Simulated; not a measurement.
A 10-atom cell of PbSO3 started from a crystallographic database at its r2SCAN+rVV10 geometry, run in a PAW code at 3 levels of theory. (Simulation; spin polarisation is off.)

The r2SCAN input:
```yaml
crystal:
  lattice:
    - [4.4888899755, 0.0, 0.0400690175]
    - [0.0, 5.3108087203, 0.0]
    - [-1.7297502428, 0.0, 6.031707117]
  atoms:
    - { symbol: Pb, position: [0.6486319325, 0.25, 0.2765641505] }
    - { symbol: Pb, position: [0.3513680675, 0.75, 0.7234358495] }
    - { symbol: S, position: [0.0868390871, 0.75, 0.1728445878] }
    - { symbol: S, position: [0.9131609129, 0.25, 0.8271554122] }
    - { symbol: O, position: [0.7349845026, 0.75, 0.1349938548] }
    - { symbol: O, position: [0.2650154974, 0.25, 0.8650061452] }
    - { symbol: O, position: [0.198355389, 0.5228075569, 0.3255615532] }
    - { symbol: O, position: [0.801644611, 0.0228075569, 0.6744384468] }
    - { symbol: O, position: [0.801644611, 0.4771924431, 0.6744384468] }
    - { symbol: O, position: [0.198355389, 0.9771924431, 0.3255615532] }
kpoints:
  mp_grid: { grid: [6, 6, 4] }
  band_path:
    path:
      - [0.0, 0.0, 0.0]
      - [0.0, 0.5, 0.0]
      - [0.0, 0.5, 0.5]
      - [0.0, 0.0, 0.5]
      - [-0.5, 0.0, 0.5]
      - [-0.5, 0.5, 0.5]
      - [-0.5, 0.5, 0.0]
      - [-0.5, 0.0, 0.0]
    npoints: 1
hamiltonian:
  xc: r2scan
scf:
  occupations: { method: fixed }
  n_extra_bands: 6
output:
  forces: true
  stress: true
  eigenvalues: true
```

Main results, then, where recorded, the levels near the gap in eV from the Fermi energy (columns number the bands from 0), one row a point of the path (Γ, Z, D, B, A, E, C₂, Y₂):
```
Crystal: 10 atoms, lattice volume = 144.162 Å³
Symmetry: 4 space group operations
Space group: P21/m (ITA 11)
```
```
Basis set: ecut = 500 eV, 3655 PW (Γ)
k-points: 56 of 144
SCF converged after 8 iterations
Free energy (F): -29063.174325 eV
Fermi energy:    7.270026 eV
--- Forces (eV/Å), atoms counted from 1 ---
  atom   1  Pb    -0.00490      0.00000      0.00190
  atom   2  Pb      0.00490      0.00000    -0.00190
  atom   3  S     -0.04404      0.00000      0.05997
  atom   4  S       0.04404      0.00000    -0.05997
  atom   5  O       0.05851      0.00000      0.00126
  atom   6  O     -0.05851      0.00000    -0.00126
  atom   7  O     -0.00654      0.04446    -0.03349
  atom   8  O       0.00654      0.04446      0.03349
  atom   9  O       0.00654    -0.04446      0.03349
  atom  10  O     -0.00654    -0.04446    -0.03349
--- Stress (GPa, compression-positive) ---
        1.197376       0.000000      -0.062957
        0.000000       1.207003       0.000000
       -0.062958       0.000000       1.288699
  P = ⅓ Tr σ = 1.2310 GPa (12.310 kbar)
```
```tsv
band_35	band_36	band_37	band_38	band_39	band_40
-1.539	-0.985	-0.629	4.768	4.842	5.138
-1.700	-0.574	-0.574	4.044	4.044	5.143
-1.885	-0.929	-0.929	4.198	4.198	5.881
-1.551	-1.378	-0.965	4.476	4.773	5.247
-1.535	-0.973	-0.587	4.143	4.423	4.815
-1.415	-0.909	-0.909	4.845	4.845	5.188
-1.607	-0.266	-0.266	4.308	4.308	5.293
-1.346	-0.499	0.000	3.831	4.297	4.819
```

With r2SCAN the gap is 3.83 eV and direct, at Y₂.

HSE06. Against the first input these blocks differ (the band path and keys that only write files left aside):
```yaml
kpoints:
  mp_grid: { grid: [4, 4, 4] }
hamiltonian:
  xc: hse06
```

```
Basis set: ecut = 420 eV, 2827 PW (Γ)
k-points: 30 of 64
Exchange kernel: α = 0.2500, screened, ω = 0.2079 Å⁻¹, Wigner–Seitz truncation, v(0) = 1045.0715 eV·Å³, q-mesh 4×4×4
hybrid outer 1: dexx = +4.274e-2 eV, tail = 9.81e-5 eV
hybrid outer 2: dexx = +3.192e-6 eV, tail = 3.03e-8 eV, Δε = 1.79e-3 eV, ΔF = 1.23e-2 eV/Å
hybrid outer 3: dexx = +1.454e-9 eV, tail = 1.60e-9 eV, Δε = 2.54e-5 eV, ΔF = 5.60e-5 eV/Å
hybrid SCF converged: 3 outer / 16 inner (+3 warm-up)
Free energy (F): -29025.891035 eV
Fermi energy:    6.797648 eV
--- Forces (eV/Å), atoms counted from 1 ---
  atom   1  Pb    -0.02672      0.00000      0.04806
  atom   2  Pb      0.02672      0.00000    -0.04806
  atom   3  S     -0.32387      0.00000      0.49096
  atom   4  S       0.32387      0.00000    -0.49096
  atom   5  O       0.47376      0.00000      0.04298
  atom   6  O     -0.47376      0.00000    -0.04298
  atom   7  O     -0.07343      0.38677    -0.28042
  atom   8  O       0.07343      0.38677      0.28042
  atom   9  O       0.07343    -0.38677      0.28042
  atom  10  O     -0.07343    -0.38677    -0.28042
--- Stress (GPa, compression-positive) ---
        0.570294       0.000000      -0.614472
        0.000000       0.395813       0.000000
       -0.614472       0.000000       1.240303
  P = ⅓ Tr σ = 0.7355 GPa (7.355 kbar)
```
```tsv
band_35	band_36	band_37	band_38	band_39	band_40
-1.843	-1.078	-0.738	5.455	5.659	5.880
-1.863	-0.641	-0.641	4.783	4.783	5.875
-2.055	-1.050	-1.050	4.914	4.914	6.668
-1.852	-1.540	-1.143	5.197	5.628	5.994
-1.837	-1.072	-0.688	4.879	5.270	5.525
-1.561	-1.057	-1.057	5.643	5.643	5.966
-1.854	-0.316	-0.316	5.070	5.070	6.050
-1.579	-0.623	0.000	4.523	5.027	5.636
```

With HSE06 the gap is 4.52 eV and direct, at Y₂. The mean pressure at these positions is +0.7 GPa, compression counted positive. (The program warns that its thresholds are loose for a hybrid's stress.)

Task: In the first input these blocks are replaced (the band path and keys that only write files left aside):
```yaml
kpoints:
  mp_grid: { grid: [4, 4, 4] }
hamiltonian:
  xc: pbe0
```
What comes out?

Result:
```
Basis set: ecut = 420 eV, 2827 PW (Γ)
k-points: 30 of 64
Exchange kernel: α = 0.2500, full range, Wigner–Seitz truncation, v(0) = 14985.2994 eV·Å³, q-mesh 4×4×4
hybrid outer 1: dexx = +5.611e-2 eV, tail = 1.27e-4 eV
hybrid outer 2: dexx = +9.576e-6 eV, tail = 4.96e-8 eV, Δε = 2.65e-3 eV, ΔF = 1.34e-2 eV/Å
hybrid outer 3: dexx = +2.876e-9 eV, tail = 1.69e-9 eV, Δε = 3.06e-5 eV, ΔF = 1.13e-4 eV/Å
hybrid SCF converged: 3 outer / 17 inner (+3 warm-up)
Free energy (F): -29020.753222 eV
Fermi energy:    6.420450 eV
--- Forces (eV/Å), atoms counted from 1 ---
  atom   1  Pb    -0.02871      0.00000      0.04867
  atom   2  Pb      0.02871      0.00000    -0.04867
  atom   3  S     -0.32204      0.00000      0.48973
  atom   4  S       0.32204      0.00000    -0.48973
  atom   5  O       0.47476      0.00000      0.04467
  atom   6  O     -0.47476      0.00000    -0.04467
  atom   7  O     -0.07555      0.38995    -0.28171
  atom   8  O       0.07555      0.38995      0.28171
  atom   9  O       0.07555    -0.38995      0.28171
  atom  10  O     -0.07555    -0.38995    -0.28171
--- Stress (GPa, compression-positive) ---
        0.410759       0.000000      -0.636341
        0.000000       0.215675       0.000000
       -0.636342       0.000000       1.092794
  P = ⅓ Tr σ = 0.5731 GPa (5.731 kbar)
```
```tsv
band_35	band_36	band_37	band_38	band_39	band_40
-1.870	-1.092	-0.752	6.182	6.401	6.611
-1.880	-0.647	-0.647	5.506	5.506	6.606
-2.073	-1.068	-1.068	5.639	5.639	7.410
-1.879	-1.570	-1.168	5.925	6.369	6.727
-1.865	-1.090	-0.704	5.607	6.010	6.253
-1.575	-1.076	-1.076	6.377	6.377	6.703
-1.877	-0.320	-0.320	5.800	5.800	6.786
-1.586	-0.634	0.000	5.235	5.750	6.373
```
PBE0 gives a direct gap of 5.24 eV at Y₂. The mean pressure at these positions is +0.6 GPa, compression counted positive. The stress of a hybrid is loosely converged here.

Small level splittings and stresses of the hybrids carry the error of their coarser meshes.

Totals of different functionals can't be compared.

No spin-orbit coupling is included; it can move band edges with weight on the heavy atoms by tenths of an eV.

Time and hardware: 6 timed runs behind this (inputs of 10 atoms) needed 14 s to 3.4 min of wall time each (median 75 s), on 2 threads of AMD EPYC 7R13 (Zen 3), plus one NVIDIA H100 GPU for 2 of the runs. Of these: PBE band structure, 14 s on 2 threads; r2SCAN single point, 21 s on 2 threads; HSE06 single point, 78 s on one NVIDIA H100 GPU, with 2 threads; PBE0 single point, 86 s on one NVIDIA H100 GPU, with 2 threads; r2SCAN+rVV10 relaxation, 3.4 min on 2 threads. Launch command of the longest: `dft run input.yaml --threads 2 --pin off --max-ram 29491MiB --backend cpu --events-out ev --progress --plain --runs-dir out`. The times give a sense of scale, and aren't a controlled comparison. The hosts were shared, so the times are rough. The program was a development build.
